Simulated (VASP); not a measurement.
**GaAs in VASP: one cell, several levels of theory**

Zincblende GaAs is computed at one geometry. Runs: PBE, r2SCAN. The results are then set beside those of the unnamed code for the same cell.

Code: VASP 6.6.1. PAW datasets, plane waves. (Simulation; spin polarisation is off.)

**The experiment to reproduce.**

“Evidence of valence band perturbations in GaAsN/GaAs(001): A combined variable-angle spectroscopic ellipsometry and modulated photoreflectance investigation”, 2008, arxiv:0805.2212 reports, for a bulk crystal of GaAs at 300 K: band gap 1.412 ± 0.01 eV (direct).

The results are compared with them further down.

## (1) The cell

The cell comes from an earlier relaxation with r2SCAN in another program.

It is cubic, F-43m (No. 216); conventional cell a = 5.666 Å, 22.74 Å³ an atom. Ga has 4 As at 2.45 Å; As has 4 Ga at 2.45 Å.

The structure in full:

```cif
data_structure
_symmetry_space_group_name_H-M 'F-43m'
_symmetry_Int_Tables_number 216
_cell_length_a 5.6662
_cell_length_b 5.6662
_cell_length_c 5.6662
_cell_angle_alpha 90.000
_cell_angle_beta 90.000
_cell_angle_gamma 90.000
_cell_volume 181.92
loop_
_atom_site_label
_atom_site_type_symbol
_atom_site_symmetry_multiplicity
_atom_site_Wyckoff_symbol
_atom_site_fract_x
_atom_site_fract_y
_atom_site_fract_z
_atom_site_occupancy
Ga1 Ga 4 a 0.00000 0.00000 0.00000 1
As1 As 4 d 0.25000 0.25000 0.75000 1
```

## (2) PBE

INCAR reads:

```
ENCUT = 520.000000
SIGMA = 0.020000
EDIFF = 1.00e-07
GGA = PE
PREC = Accurate
IBRION = -1
ISIF = 2
ISMEAR = -1
NBANDS = 16
NELM = 120
NSW = 0
LASPH = .TRUE.
LCHARG = .FALSE.
LWAVE = .FALSE.
LREAL = .FALSE.
```

KPOINTS reads:

```
KPOINTS created by Atomic Simulation Environment
0
Gamma
8 8 8
0 0 0
```

KPOINTS_OPT reads:

```
special points
6
Reciprocal
0.0000000000 0.0000000000 0.0000000000 1
-0.5000000000 -0.5000000000 0.0000000000 1
-0.3750000000 -0.3750000000 0.2500000000 1
-0.3750000000 0.0000000000 0.3750000000 1
0.0000000000 0.0000000000 0.5000000000 1
-0.5000000000 -0.2500000000 0.2500000000 1
```

POSCAR reads:

```
Ga As
 1.0000000000000000
    -0.0000000000000000    2.8330850957320126    2.8330850957320126
     2.8330850957320126    0.0000000000000000    2.8330850957320126
     2.8330850957320126    2.8330850957320126    0.0000000000000000
 Ga  As
   1   1
Cartesian
  0.0000000000000000 -0.0000000000000000  0.0000000000000000
  1.4165425478660063  1.4165425478660063  1.4165425478660063
```

Potentials: the recommended PBE PAW datasets, 18 valence electrons in the neutral cell.

Run with:

```console
$ mpirun -np 1 vasp_std
```

Standard output, without the iteration lines:

```text
POSCAR found type information on POSCAR GaAs
 POSCAR found :  2 types and       2 ions
 LDA part: xc-table for (Slater+PW92), standard interpolation
 POSCAR, INCAR and KPOINTS ok, starting setup
 FFT: planning ... GRIDC
 FFT: planning ... GRID_SOFT
 FFT: planning ... GRID
 WAVECAR not read
 entering main loop
 Start KPOINTS_OPT (optional k-point list driver)
k-point batch [1-6\6]
```

OSZICAR:

```text
N       E                     dE             d eps       ncg     rms          rms(c)
DAV:   1     0.825976194983E+02    0.82598E+02   -0.89670E+03   936   0.152E+03
DAV:   2    -0.182530373373E+01   -0.84423E+02   -0.80470E+02  1048   0.308E+02
DAV:   3    -0.831610272735E+01   -0.64908E+01   -0.64692E+01  1160   0.666E+01
DAV:   4    -0.841082715973E+01   -0.94724E-01   -0.94712E-01  1120   0.871E+00
DAV:   5    -0.841222666558E+01   -0.13995E-02   -0.13995E-02  1192   0.987E-01    0.288E+00
DAV:   6    -0.827122142057E+01    0.14101E+00   -0.21078E-01  1424   0.787E+00    0.174E+00
DAV:   7    -0.825176025289E+01    0.19461E-01   -0.63115E-02  1168   0.180E+00    0.560E-01
DAV:   8    -0.825259961665E+01   -0.83936E-03   -0.10227E-02  1080   0.114E+00    0.107E-01
DAV:   9    -0.825299927657E+01   -0.39966E-03   -0.94193E-04  1152   0.363E-01    0.507E-02
DAV:  10    -0.825306607093E+01   -0.66794E-04   -0.71484E-05  1184   0.868E-02    0.276E-02
DAV:  11    -0.825311715407E+01   -0.51083E-04   -0.71782E-05  1032   0.638E-02    0.318E-03
DAV:  12    -0.825311742581E+01   -0.27174E-06   -0.12129E-06  1184   0.152E-02    0.144E-03
DAV:  13    -0.825311775636E+01   -0.33055E-06   -0.54582E-07  1112   0.525E-03    0.679E-04
DAV:  14    -0.825311774666E+01    0.96948E-08   -0.93984E-09   912   0.103E-03
   1 F= -.82531177E+01 E0= -.82531177E+01  d E =-.270252E-07
       N       E                     dE             ncg
DAV:   1     0.436916550566E+03   -0.34601E+04      192
DAV:   2    -0.495045830763E+02   -0.48642E+03      224
DAV:   3    -0.871734935803E+02   -0.37669E+02      256
DAV:   4    -0.876992177408E+02   -0.52572E+00      232
DAV:   5    -0.877069334397E+02   -0.77157E-02      264
DAV:   6    -0.877071806384E+02   -0.24720E-03      256
DAV:   7    -0.877071864766E+02   -0.58382E-05      256
DAV:   8    -0.877071867857E+02   -0.30904E-06      208
DAV:   9    -0.877071868048E+02   -0.19143E-07      224
```

The lines after F= are the extra pass for the points of KPOINTS_OPT, at fixed density; their E is not a total energy.

From OUTCAR:

```text
k-points           NKPTS =     29   k-points in BZ     NKDIM =     29   number of bands    NBANDS=     16

   NELECT =      18.0000    total number of electrons

   dimension x,y,z NGX =    30 NGY =   30 NGZ =   30
   dimension x,y,z NGXF=    60 NGYF=   60 NGZF=   60

  energy-cutoff  :      520.00
  volume of cell :       45.48
      direct lattice vectors                 reciprocal lattice vectors
     0.000000000  2.833085096  2.833085096    -0.176486051  0.176486051  0.176486051
     2.833085096  0.000000000  2.833085096     0.176486051 -0.176486051  0.176486051
     2.833085096  2.833085096  0.000000000     0.176486051  0.176486051 -0.176486051

 k-points in reciprocal lattice and weights: KPOINTS created by Atomic Simulation Env
   0.00000000  0.00000000  0.00000000       0.002
   0.12500000  0.00000000  0.00000000       0.016
   0.25000000  0.00000000  0.00000000       0.016
   0.37500000  0.00000000  0.00000000       0.016
   0.50000000  0.00000000  0.00000000       0.008
   0.12500000  0.12500000  0.00000000       0.012
   0.25000000  0.12500000  0.00000000       0.047
   0.37500000  0.12500000  0.00000000       0.047
[... 21 more k-points ...]

 E-fermi :   4.1173

 k-point     1 :       0.0000    0.0000    0.0000
  band No.  band energies     occupation
      1     -10.9262      2.00000
      2     -10.9262      2.00000
      3     -10.9262      2.00000
      4     -10.8487      2.00000
      5     -10.8487      2.00000
      6      -8.8072      2.00000
      7       3.8711      1.99999
      8       3.8711      1.99999
      9       3.8711      1.99999
     10       4.3414      0.00003
     11       7.5976      0.00000
     12       7.5976      0.00000
     13       7.5976      0.00000
     14      11.4377      0.00000
     15      13.9766      0.00000
     16      13.9766      0.00000

 k-point     2 :       0.1250    0.0000    0.0000
  band No.  band energies     occupation
      1     -10.9392      2.00000
      2     -10.9227      2.00000
      3     -10.9227      2.00000
      4     -10.8488      2.00000
      5     -10.8488      2.00000
      6      -8.6264      2.00000
      7       1.9054      2.00000
      8       3.6373      2.00000
      9       3.6373      2.00000
     10       5.4316      0.00000
     11       7.9425      0.00000
     12       7.9425      0.00000
     13       8.0507      0.00000
     14      12.3688      0.00000
     15      13.1287      0.00000
     16      13.1287      0.00000

 k-point     3 :       0.2500    0.0000    0.0000
  band No.  band energies     occupation
      1     -10.9678      2.00000
      2     -10.9152      2.00000
      3     -10.9152      2.00000
      4     -10.8484      2.00000
      5     -10.8484      2.00000
      6      -8.1216      2.00000
      7      -0.2540      2.00000
      8       3.1991      2.00000
      9       3.1991      2.00000
     10       5.2996      0.00000
     11       8.4583      0.00000
     12       8.4583      0.00000
     13       9.7945      0.00000
     14      12.8201      0.00000
     15      12.8876      0.00000
     16      12.8876      0.00000

 k-point     4 :       0.3750    0.0000    0.0000
  band No.  band energies     occupation
      1     -10.9935      2.00000
      2     -10.9092      2.00000
      3     -10.9092      2.00000
      4     -10.8463      2.00000
      5     -10.8463      2.00000
      6      -7.4464      2.00000
      7      -1.9868      2.00000
      8       2.8607      2.00000
      9       2.8607      2.00000
     10       4.9757      0.00000
     11       8.5511      0.00000
     12       8.5511      0.00000
     13      11.4941      0.00000
     14      12.8179      0.00000
     15      14.0423      0.00000
     16      14.0423      0.00000

 k-point     5 :       0.5000    0.0000    0.0000
  band No.  band energies     occupation
      1     -11.0034      2.00000
      2     -10.9073      2.00000
      3     -10.9073      2.00000
      4     -10.8449      2.00000
      5     -10.8449      2.00000
      6      -7.0626      2.00000
      7      -2.7319      2.00000
      8       2.7391      2.00000
      9       2.7391      2.00000
     10       4.8522      0.00000
     11       8.5026      0.00000
     12       8.5026      0.00000
     13      11.6187      0.00000
     14      14.2228      0.00000
     15      15.7069      0.00000
     16      15.7069      0.00000

 k-point     6 :       0.1250    0.1250    0.0000
  band No.  band energies     occupation
      1     -10.9467      2.00000
      2     -10.9195      2.00000
      3     -10.9195      2.00000
      4     -10.8515      2.00000
      5     -10.8468      2.00000
      6      -8.5662      2.00000
      7       1.8721      2.00000
      8       3.2202      2.00000
      9       3.2202      2.00000
     10       6.1904      0.00000
     11       6.9664      0.00000
     12       8.5492      0.00000
     13       8.5492      0.00000
     14      11.8946      0.00000
     15      12.7329      0.00000
     16      14.2275      0.00000

 k-point     7 :       0.2500    0.1250    0.0000
  band No.  band energies     occupation
      1     -10.9694      2.00000
      2     -10.9131      2.00000
      3     -10.9116      2.00000
      4     -10.8538      2.00000
      5     -10.8452      2.00000
      6      -8.1677      2.00000
      7       0.2459      2.00000
      8       2.7121      2.00000
      9       2.7351      2.00000
     10       6.3803      0.00000
     11       7.2923      0.00000
     12       9.2851      0.00000
     13       9.3897      0.00000
     14      11.7200      0.00000
     15      13.9339      0.00000
     16      14.0513      0.00000

 k-point     8 :       0.3750    0.1250    0.0000
  band No.  band energies     occupation
      1     -10.9928      2.00000
      2     -10.9078      2.00000
      3     -10.9049      2.00000
      4     -10.8530      2.00000
      5     -10.8438      2.00000
      6      -7.5323      2.00000
      7      -1.4932      2.00000
      8       2.1164      2.00000
      9       2.4451      2.00000
     10       6.1041      0.00000
     11       8.0247      0.00000
     12       9.4301      0.00000
     13      10.0619      0.00000
     14      13.1402      0.00000
     15      14.0239      0.00000
     16      14.8478      0.00000

 k-point     9 :       0.5000    0.1250    0.0000
  band No.  band energies     occupation
      1     -11.0056      2.00000
      2     -10.9053      2.00000
      3     -10.9026      2.00000
      4     -10.8493      2.00000
      5     -10.8442      2.00000
      6      -6.9893      2.00000
      7      -2.5790      2.00000
      8       1.6887      2.00000
      9       2.4352      2.00000
     10       5.9192      0.00000
     11       8.2052      0.00000
     12       9.1674      0.00000
     13      11.5783      0.00000
     14      13.4582      0.00000
     15      15.1714      0.00000
     16      15.7054      0.00000

 k-point    10 :      -0.3750    0.1250    0.0000
  band No.  band energies     occupation
      1     -11.0020      2.00000
      2     -10.9055      2.00000
      3     -10.9046      2.00000
      4     -10.8476      2.00000
      5     -10.8466      2.00000
      6      -7.1255      2.00000
      7      -2.3274      2.00000
      8       1.5531      2.00000
      9       2.6996      2.00000
     10       5.9506      0.00000
     11       8.4192      0.00000
     12       8.9146      0.00000
     13      11.5926      0.00000
     14      13.5477      0.00000
     15      13.5761      0.00000
     16      15.4435      0.00000

 k-point    11 :      -0.2500    0.1250    0.0000
  band No.  band energies     occupation
      1     -10.9833      2.00000
      2     -10.9108      2.00000
      3     -10.9088      2.00000
      4     -10.8508      2.00000
      5     -10.8464      2.00000
      6      -7.7616      2.00000
      7      -0.9506      2.00000
      8       1.7835      2.00000
      9       3.1563      2.00000
     10       6.1573      0.00000
     11       8.6033      0.00000
     12       8.6081      0.00000
     13       9.9746      0.00000
     14      12.1759      0.00000
     15      13.5963      0.00000
     16      14.9148      0.00000

 k-point    12 :      -0.1250    0.1250    0.0000
  band No.  band energies     occupation
      1     -10.9577      2.00000
      2     -10.9188      2.00000
      3     -10.9154      2.00000
      4     -10.8508      2.00000
      5     -10.8473      2.00000
      6      -8.3367      2.00000
      7       0.7359      2.00000
      8       2.5215      2.00000
      9       3.5939      2.00000
     10       6.1330      0.00000
     11       7.9377      0.00000
     12       8.0697      0.00000
     13       9.2475      0.00000
     14      12.1304      0.00000
     15      13.0855      0.00000
     16      13.5861      0.00000

[... the tables of k-points 13 to 29 left out ...]

  Total        0.8414038      0.8414038      0.8414038     -0.0000000      0.0000000     -0.0000000
  in kB       29.6419118     29.6419118     29.6419118     -0.0000000      0.0000000     -0.0000000
  external PRESSURE =      29.6419118 kB  Pullay stress =       0.0000000 kB

 POSITION                                       TOTAL-FORCE (eV/Angst)
 -----------------------------------------------------------------------------------
      0.00000      0.00000      0.00000        -0.000000     -0.000000     -0.000000
      1.41654      1.41654      1.41654         0.000000      0.000000      0.000000
 -----------------------------------------------------------------------------------
    total drift:                                0.000002      0.000002      0.000002

  FREE ENERGIE OF THE ION-ELECTRON SYSTEM (eV)
  ---------------------------------------------------
  free  energy   TOTEN  =        -8.2531177467 eV

  energy  without entropy=       -8.2531177196  energy(sigma->0) =       -8.25311773
```

Hardware: 1 MPI rank of Intel Xeon Platinum 8488C, shared host.

The levels at the points of KPOINTS_OPT are read from vasprun.xml.

Near the gap, in eV above the top of the last filled band v; c is the band after it:

```csv
point,v−1,v,c,c+1
Γ,0.00,0.00,0.47,3.73
X,-2.66,-2.66,1.48,1.66
U,-3.83,-2.24,1.96,4.62
K,-3.83,-2.24,1.96,4.62
L,-1.13,-1.13,0.98,4.63
W,-3.51,-3.31,4.59,4.72
```

PBE gives a direct gap of 0.47 eV at Γ. The pressure is 2.96 GPa; the forces vanish within 0.01 eV/Å.

[end of part 1 of 2]

Wall-clock times with 2 atoms in the input: PBE single point, 26 s; r2SCAN single point, 79 s. They ran on one MPI rank of Intel Xeon Platinum 8488C. This isn't a like-for-like benchmark. The machines were shared, so the times are rough.
